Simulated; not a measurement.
# TiPd (P4/mmm): further runs

The runs below take TiPd through single point, relaxation of cell and atoms, with PBE0.

Program: an electronic-structure code. These are calculated values, not measurements. Logs are shortened: lines on timing, memory, paths and dates and some standing lists are left out, and cuts for length are marked.

## 1. The structure

Symmetry: P4/mmm, No. 123, tetragonal system. The conventional cell has a = 2.815 Å, b = 2.815 Å, c = 3.866 Å, α = 90.00°, β = 90.00°, γ = 90.00°. Around Pd (site symmetry 4/mmm) lie 8 Ti at 2.77 Å and 4 Pd at 2.81 Å. Around Ti (site symmetry 4/mmm) lie 8 Pd at 2.77 Å and 4 Ti at 2.81 Å.

The cell comes from a database or a generator and needn't be the stable form of this composition.

## 2. Single point, PBE0

Contents of input:

```
crystal:
  lattice:
    - [2.81470904, 0.0, 0.0]
    - [0.0, 2.81470904, 0.0]
    - [0.0, 0.0, 3.86576424]
  atoms:
    - { symbol: Pd, position: [0.5, 0.5, 0.5] }
    - { symbol: Ti, position: [0.0, 0.0, 0.0] }
hamiltonian:
  xc: pbe0
  pseudopotentials: { kind: paw }
kpoints:
  mp_grid: { grid: [5, 5, 4] }
scf:
  occupations: { method: fermi_dirac, width: 0.05 }
output:
  forces: true
  stress: true
  eigenvalues: true
  write_density: true
  write_potential: true
  elf: true
  volumetric_format: npy
```

Potentials or basis: built-in PAW.

What it wrote:

```text
Warning: output.stress: scf.convergence.dr2_threshold = 1e-7 eV (the SCF's general default) is looser than the 2e-10 eV advised for a printed stress (1e-10 eV for each atom of the cell: 2). What an SCF threshold leaves in a stress goes as its square root, and in the free energy as the threshold itself, and one threshold admits the most on a small cell: of the crystals measured, under no hybrid functional and no lock of the moments, on runs that ended without the residual-converged pass, on stresses that held no estimate of that error, the worst erred by over 100 MPa in a component at 1e-7 eV an atom and by under 5 at 1e-10. Set scf.convergence.dr2_threshold to 2e-10 eV or tighter. The threshold is an SCF's pass mark: one that does not reach it within its budget of iterations ends unconverged, or closes short of it on a stop that the run arms, and scf.convergence.dr2_threshold's page says what that costs each kind of run
Warning: output.stress: scf.exx.energy_threshold = 1e-6 eV is looser than the 2e-8 eV advised for a stress under a hybrid functional (1e-8 eV for each atom of the cell: 2). Every SCF of the exchange loop can meet its threshold on dr2 while the loop round them stops early: no threshold on dr2 bounds what that leaves in the stress. Set scf.exx.energy_threshold to 2e-8 eV or tighter. The threshold is the loop's pass mark: a loop that does not reach it within its budget of cycles ends unconverged, and scf.exx.energy_threshold's page has the law
GPUs: using 1 of 1 available (devices: 1).
Engine: dft, x86_64-unknown-linux-gnu
Pseudopotentials: kind: paw
Pseudopotential: Pd, paw, valence charge 18, recommended cutoff 420 eV (normal), Pd.paw
Pseudopotential: Ti, paw, valence charge 12, recommended cutoff 420 eV (normal), Ti.paw
Functional definition: PBE0
  parameter a = 0.25
  parameter kappa = 0.804
  parameter beta = 0.06672455060314922
  exchange = (1 - a)*pbe_x(kappa = kappa, mu = beta*pi^2/3) + a*exact_x
  correlation = pbe_c(beta = beta)
device memory: the entry about to start is reckoned to put 0.5 GiB on a device that reports 49.3 GiB free (of which the cap on the GPU budget leaves the run 18.0 GiB)
GPU FFT provider: cuFFT
GPU libraries: cuBLAS 13.8.2, cuFFT 12.4.0, cuSOLVER 12.3.4
Crystal: 2 atoms, lattice volume = 30.627 Å³
Basis set: ecut = 420 eV, 617 PW (Γ), exchange–correlation on 40×40×54 points (8 copies of the dense FFT grid, shifted against one another)
Bands: 19, of which v1, the nominal top of the filled ones, is band 15 counted from 1 (14 counted from 0)
Symmetry: 16 space group operations
Space group: P4/mmm (ITA 123), of the structure as read, at distance tolerance 3.1e-5 Å
k-points: 18 of 100
Non-local potential: Pd, projectors of the file, l = 0: 2, l = 1: 2, l = 2: 2, l = 3: 1
Non-local potential: Ti, projectors of the file, l = 0: 3, l = 1: 2, l = 2: 3, l = 3: 1
PAW form: soft (Blöchl's): semilocal exchange-correlation on the pseudo side does not see the compensation charge
PAW frozen core: Pd, regenerated for the run's functional, and the local potential with it (the file was generated under x = pbe(κ = 0.804, μ = 0.2195149727645171), c = pbe(β = 0.06672455060314922))
PAW frozen core: Ti, regenerated for the run's functional, and the local potential with it (the file was generated under x = pbe(κ = 0.804, μ = 0.2195149727645171), c = pbe(β = 0.06672455060314922))
PAW one-centre angular grid: Pd, 590 points (default); XC on 64 Gauss nodes
PAW one-centre angular grid: Ti, 590 points (default); XC on 64 Gauss nodes
Initial density: superposition of atomic densities (neutral atoms: chi_scale 0, normalization atom), corrected by the library's trained network
Initial wavefunctions: pseudopotential atomic-orbital guess
GPU buffer pool allocated for 10800 grid points (all kernels)
GPU transforms: local potential and band sums: pruned to the plane-wave sphere, on 20×20×25
Functional: x = pbe(κ = 0.804, μ = 0.2195149727645171), c = pbe(β = 0.06672455060314922), warm-up for x = 0.75 pbe(κ = 0.804, μ = 0.2195149727645171) + 0.25 exact, c = pbe(β = 0.06672455060314922)
SCF iter   1: F=—  HF=-9473.649604 eV  |F-HF|=—  |Δ(HF+E_count)|=         —  Δρ=5.46e-3  dr2=8.37e-3  ethr=1.77e-3  ⟨swp⟩=5.2  Hψ=1294  notcnv=0
preconditioner: auto → none  [metal: Δε(μ)=0.115 eV  Ē_g=4.932 eV  σ=0.050 eV  W_gap=0.48  n_scr=6 (ndim 8)  ℏωp=25.1 eV  f_vac=0.000  D(μ)=2.73/eV (n_scr^D=36)  sad-step TF]
SCF iter   2: F=—  HF=-9473.649425 eV  |F-HF|=—  |Δ(HF+E_count)|=   1.79e-4  Δρ=3.57e-3  dr2=6.12e-3  ethr=2.79e-5  ⟨swp⟩=2.8  Hψ=670  notcnv=0
iter 3 solved again at ethr=4.48e-7 eV; its pass at ethr=2.04e-5 eV (dr2=1.34e-4 eV) is discarded
SCF iter   3: F=—  HF=-9473.648641 eV  |F-HF|=—  |Δ(HF+E_count)|=   7.84e-4  Δρ=7.00e-4  dr2=1.01e-4  ethr=4.48e-7  ⟨swp⟩=3.8  Hψ=1337  notcnv=0
eigensolver tolerance schedule: the retry pair's looser diagonalisation over-reported the residual by 0.33 of it (diagonalisation noise at 0.34 of the residual, at the tolerance the schedule requests for it); recorded, not acted on — ethr = c·dr2/N_el stays at c = 1.0e-1
SCF iter   4: F=—  HF=-9473.648624 eV  |F-HF|=—  |Δ(HF+E_count)|=   1.71e-5  Δρ=4.13e-4  dr2=5.74e-5  ethr=3.37e-7  ⟨swp⟩=3.9  Hψ=895  notcnv=0
SCF iter   5: F=—  HF=-9473.648613 eV  |F-HF|=—  |Δ(HF+E_count)|=   1.11e-5  Δρ=5.27e-5  dr2=2.39e-7  ethr=1.91e-7  ⟨swp⟩=3.0  Hψ=709  notcnv=0
SCF iter   6: F=—  HF=-9473.648613 eV  |F-HF|=—  |Δ(HF+E_count)|=   2.19e-7  Δρ=1.30e-5  dr2=4.33e-8  ethr=7.97e-10  ⟨swp⟩=4.4  Hψ=925  notcnv=0
SCF iter   7: F=—  HF=-9473.648613 eV  |F-HF|=—  |Δ(HF+E_count)|=   1.05e-8  Δρ=3.89e-6  dr2=3.09e-9  ethr=1.44e-10  ⟨swp⟩=3.6  Hψ=674  notcnv=0
SCF iter   8: F=-9473.648613 eV  HF=-9473.648613 eV  |F-HF|=2.80e-10  |Δ(HF+E_count)|=  1.46e-10  Δρ=1.13e-6  dr2=3.67e-10  ethr=1.03e-11  ⟨swp⟩=4.1  Hψ=838  notcnv=0
[... 32 lines left out ...]
preconditioner: auto → none  [insulator: Δε(μ)=0.395 eV  Ē_g=6.872 eV  σ=0.050 eV  W_gap=0.75  n_scr=6 (ndim 8)  ℏωp=25.1 eV  f_vac=0.000  D(μ)=0.31/eV (n_scr^D=0)]
SCF iter   2: F=—  HF=-9474.999704 eV  |F-HF|=—  |Δ(HF+E_count)|=   1.99e-3  Δρ=6.64e-4  dr2=8.45e-4  ethr=2.68e-5  ⟨swp⟩=3.8  Hψ=816  notcnv=0
SCF iter   3: F=—  HF=-9474.999683 eV  |F-HF|=—  |Δ(HF+E_count)|=   2.14e-5  Δρ=1.18e-4  dr2=7.78e-4  ethr=1.74e-7  ⟨swp⟩=3.2  Hψ=774  notcnv=0
SCF iter   4: F=-9475.002289 eV  HF=-9475.002484 eV  |F-HF|=1.95e-4  |Δ(HF+E_count)|=   2.80e-3  Δρ=8.77e-4  dr2=4.43e-4  ethr=1.37e-8  ⟨swp⟩=5.1  Hψ=1213  notcnv=0
SCF 3 stopped early in 4 iterations: F = -9475.002289 eV  dr2 = 4.43e-4
hybrid outer 2: dexx = +4.128e-3 eV, tail = 1.93e-3 eV, Δε = 2.54e-1 eV (about 7.46e-2 eV left of the loop's levels)
GPU FFT provider: cuFFT
GPU libraries: cuBLAS 13.8.2, cuFFT 12.4.0, cuSOLVER 12.3.4
GPU buffer pool allocated for 10800 grid points (all kernels)
GPU transforms: local potential and band sums: pruned to the plane-wave sphere, on 20×20×25
Exchange kernel: α = 0.2500, full range, Wigner–Seitz truncation, v(0) = 7220.8846 eV·Å³, q-mesh 5×5×4, nearest image of the exchange supercell L = 14.07 Å, pair-density grid 15×15×18, without the augmentation charges, whose exchange is taken in its separable form by FFT convolution over the k-point mesh (sized by the pseudopotential files, 20×20×27 at the most), smooth part of the exact exchange by density-matrix convolution in up to 1.31 GiB of GPU memory as planned if the GPU has room (build and FFT work areas not counted)
Frozen-core exchange: fock
SCF iter   1: F=—  HF=-9475.002847 eV  |F-HF|=—  |Δ(HF+E_count)|=         —  Δρ=4.40e-4  dr2=9.11e-5  ethr=1.56e-5  ⟨swp⟩=2.3  Hψ=692  notcnv=0
preconditioner: auto → none  [insulator: Δε(μ)=0.396 eV  Ē_g=6.806 eV  σ=0.050 eV  W_gap=0.75  n_scr=6 (ndim 8)  ℏωp=25.1 eV  f_vac=0.000  D(μ)=0.30/eV (n_scr^D=0)]
SCF iter   2: F=—  HF=-9475.002835 eV  |F-HF|=—  |Δ(HF+E_count)|=   1.18e-5  Δρ=1.49e-4  dr2=5.12e-5  ethr=1.38e-7  ⟨swp⟩=3.7  Hψ=791  notcnv=0
SCF iter   3: F=—  HF=-9475.002833 eV  |F-HF|=—  |Δ(HF+E_count)|=   1.65e-6  Δρ=2.90e-5  dr2=4.55e-5  ethr=1.99e-8  ⟨swp⟩=3.2  Hψ=675  notcnv=0
SCF iter   4: F=—  HF=-9475.003096 eV  |F-HF|=—  |Δ(HF+E_count)|=   2.63e-4  Δρ=1.59e-4  dr2=1.38e-5  ethr=1.22e-9  ⟨swp⟩=4.7  Hψ=1224  notcnv=0
SCF iter   5: F=—  HF=-9475.003095 eV  |F-HF|=—  |Δ(HF+E_count)|=   1.11e-6  Δρ=2.89e-5  dr2=1.00e-5  ethr=1.22e-9  ⟨swp⟩=3.3  Hψ=876  notcnv=0
SCF iter   6: F=—  HF=-9475.003126 eV  |F-HF|=—  |Δ(HF+E_count)|=   3.06e-5  Δρ=8.49e-5  dr2=3.80e-6  ethr=3.32e-10  ⟨swp⟩=4.7  Hψ=1048  notcnv=0
SCF iter   7: F=—  HF=-9475.003125 eV  |F-HF|=—  |Δ(HF+E_count)|=   3.45e-7  Δρ=8.68e-6  dr2=2.56e-6  ethr=3.32e-10  ⟨swp⟩=3.9  Hψ=898  notcnv=0
Mixer restart at iter 7: flushing history
SCF iter   8: F=—  HF=-9475.003133 eV  |F-HF|=—  |Δ(HF+E_count)|=   7.76e-6  Δρ=4.06e-5  dr2=9.27e-7  ethr=3.46e-11  ⟨swp⟩=4.8  Hψ=1207  notcnv=0
SCF iter   9: F=—  HF=-9475.003135 eV  |F-HF|=—  |Δ(HF+E_count)|=   2.01e-6  Δρ=2.82e-5  dr2=2.83e-7  ethr=3.46e-11  ⟨swp⟩=4.7  Hψ=1186  notcnv=0
SCF iter  10: F=—  HF=-9475.003136 eV  |F-HF|=—  |Δ(HF+E_count)|=   1.10e-6  Δρ=6.51e-5  dr2=1.98e-6  ethr=3.46e-11  ⟨swp⟩=4.8  Hψ=1263  notcnv=0  recentre
SCF iter  11: F=—  HF=-9475.003136 eV  |F-HF|=—  |Δ(HF+E_count)|=   4.18e-7  Δρ=9.01e-6  dr2=3.05e-8  ethr=3.46e-11  ⟨swp⟩=4.8  Hψ=1238  notcnv=0
SCF iter  12: F=-9475.003136 eV  HF=-9475.003136 eV  |F-HF|=2.82e-10  |Δ(HF+E_count)|=   6.32e-9  Δρ=1.84e-6  dr2=4.94e-10  ethr=3.46e-11  ⟨swp⟩=3.7  Hψ=747  notcnv=0
SCF 4 converged in 12 iterations: F = -9475.003136 eV  dr2 = 4.94e-10
  Residual-converged pass: ⟨swp⟩=2.8  Hψ=629  notcnv=0  max |occ|·‖R‖ = 2.2e-6 eV (tolerance 2.4e-6 eV)  dr2=4.81e-10  dr2_onsite=1.18e-10  max |Δocc| = 1.2e-12
hybrid outer 3: dexx = +3.346e-4 eV, tail = 2.37e-7 eV, Δε = 3.49e-2 eV (about 8.23e-4 eV left of the loop's levels)
GPU FFT provider: cuFFT
GPU libraries: cuBLAS 13.8.2, cuFFT 12.4.0, cuSOLVER 12.3.4
GPU buffer pool allocated for 10800 grid points (all kernels)
GPU transforms: local potential and band sums: pruned to the plane-wave sphere, on 20×20×25
Exchange kernel: α = 0.2500, full range, Wigner–Seitz truncation, v(0) = 7220.8846 eV·Å³, q-mesh 5×5×4, nearest image of the exchange supercell L = 14.07 Å, pair-density grid 15×15×18, without the augmentation charges, whose exchange is taken in its separable form by FFT convolution over the k-point mesh (sized by the pseudopotential files, 20×20×27 at the most), smooth part of the exact exchange by density-matrix convolution in up to 1.31 GiB of GPU memory as planned if the GPU has room (build and FFT work areas not counted)
Frozen-core exchange: fock
SCF iter   1: F=—  HF=-9475.003138 eV  |F-HF|=—  |Δ(HF+E_count)|=         —  Δρ=5.33e-6  dr2=7.04e-9  ethr=3.95e-9  ⟨swp⟩=3.4  Hψ=822  notcnv=0
preconditioner: auto → none  [insulator: Δε(μ)=0.384 eV  Ē_g=6.805 eV  σ=0.050 eV  W_gap=0.75  n_scr=6 (ndim 8)  ℏωp=25.1 eV  f_vac=0.000  D(μ)=0.31/eV (n_scr^D=0)]
SCF iter   2: F=-9475.003138 eV  HF=-9475.003138 eV  |F-HF|=3.66e-9  |Δ(HF+E_count)|=   1.03e-8  Δρ=3.90e-6  dr2=4.18e-9  ethr=1.80e-11  ⟨swp⟩=4.2  Hψ=866  notcnv=0
SCF 5 converged in 2 iterations: F = -9475.003138 eV  dr2 = 4.18e-9
  Residual-converged pass: ⟨swp⟩=2.3  Hψ=598  notcnv=0  max |occ|·‖R‖ = 2.4e-6 eV (tolerance 2.4e-6 eV)  dr2=4.19e-9  dr2_onsite=5.15e-10  max |Δocc| = 2.7e-13
hybrid outer 4: dexx = +1.496e-8 eV, tail = 9.52e-9 eV, Δε = 3.87e-4 eV (about 1.33e-4 eV left of the loop's levels), ΔF = 2.21e-29 eV/Å (tail 7.59e-30)
hybrid SCF converged: 4 outer / 25 inner (+8 warm-up), last move |dexx| = 1.50e-8 eV, tail = 9.52e-9 eV
Stability not checked: this state was not tested for a lower state beside it, because the functional holds exact exchange (a hybrid, or Hartree-Fock), whose exchange loop this test does not read (fock_operator; see scf.lower_state_search)
Free energy (F): -9475.003138 eV
Frozen-core exchange: fock
Harris-Foulkes:  -9475.003138 eV  (|F-HF|=3.66e-9)
Internal energy: -9475.000793 eV  (E = F + TS)
E sigma→0 (E₀):  -9475.001965 eV
Entropy (-TS):   -0.002344 eV (-1.172 meV/atom)
Fermi energy:    17.456976 eV
--- Per-component energies (eV) ---
  E_band       = -387.386296
  E_kinetic    = 787.601275
  E_local      = -2666.643998  (includes V_loc(G=0)·N_el)
  E_nonlocal   = 219.310913
  E_hartree    = 1094.683812
  E_xc         = -207.310444
  E_vxc        = -259.613863  (∫ρ·V_xc dr)
  E_exx        = -122.245410  (= α·E_x^exact, valence–valence)
  E_paw        = -4735.523128  (= ΣΔE_a)
  E_vpaw       = -412.919933  (= ΣTr[D̂ρ^β])
  E_aug_tail   = 0.000347  (compensation charges beyond the density's cutoff)
  E_ewald      = -3844.147002
  E_core_change = -0.727159  (= ΣΔE_core)
  E_smearing   = -0.002344  (= −TS)
  E_closure    = 0.000000  (closes the sum)
  Σ components = -9475.003138   (vs F -9475.003138, Δ=0.00e0)
--- Forces (eV/Å), atoms counted from 1 ---
  atom   1  Pd     0.00000000     0.00000000     0.00000000
  atom   2  Ti    -0.00000000     0.00000000     0.00000000
  max |Σ_I F_I| component: 2.66e-29 eV/Å
--- Stress (GPa, compression-positive) ---
       -2.726307       0.000000       0.000000
        0.000000      -2.726307       0.000000
        0.000000       0.000000       1.029966
  P = ⅓ Tr σ = -1.4742 GPa (-14.742 kbar)
--- Band table (eV; the first three rows and the last of 18) ---
  k-point 0: bands = ["-72.5712", "-44.9999", "-36.9297", "-36.8040", "-36.8040", "-19.6589", "-19.2724", "-19.2724", "8.8157", "10.8748", "11.0534", "13.5495", "13.5495", "14.5238", "16.5611", "18.9423", "21.2680", "21.3098", "21.3098"]
  k-point 1: bands = ["-72.5710", "-45.0005", "-36.9259", "-36.8036", "-36.8036", "-19.6828", "-19.2734", "-19.2734", "9.6257", "11.2190", "11.2192", "13.6875", "13.6875", "14.5607", "16.1962", "16.6557", "20.2138", "20.6948", "20.6948"]
  k-point 2: bands = ["-72.5712", "-45.0016", "-36.9241", "-36.8032", "-36.8032", "-19.7079", "-19.2751", "-19.2751", "10.7233", "11.4058", "12.1166", "13.8441", "13.8441", "13.9765", "14.5983", "15.8274", "19.6391", "20.1479", "20.1479"]
  k-point 17: bands = ["-72.5429", "-44.8857", "-36.9736", "-36.9724", "-36.8984", "-19.6831", "-19.6783", "-19.5802", "11.3439", "11.9941", "12.1820", "13.9537", "14.6811", "14.8018", "15.6265", "17.9001", "20.7178", "21.6834", "24.9345"]
```

Wall time 12 s (1 × NVIDIA H100 80GB HBM3 with 2 threads of AMD EPYC 7R13 (Zen 3), shared host); peak memory 1.8 GiB.

What came out:

* Free energy: -9475.0031 eV
* Pressure: -1.5 GPa
* Band gap on the k mesh: none (metal or under the smearing width)

Levels at points of the mesh, in eV from the Fermi level:
```tsv
k point	band 12	band 13	band 14	band 15	band 16	band 17	band 18	band 19
(0.00, 0.00, 0.00)	-3.91	-3.91	-2.93	-0.90	1.49	3.81	3.85	3.85
(0.00, 0.00, -0.50)	-3.61	-3.61	-3.48	-2.86	-1.63	2.18	2.69	2.69
```

Caveat: the k mesh is coarse (spacing up to 0.45 Å⁻¹), so the values aren't converged, least of all with exact exchange; the PAW data sets come from PBE, with cores solved anew for the run's functional, which leaves a small shift of forces and pressure; the thresholds are loose for stress.

(Continued in part 2 of 2.)
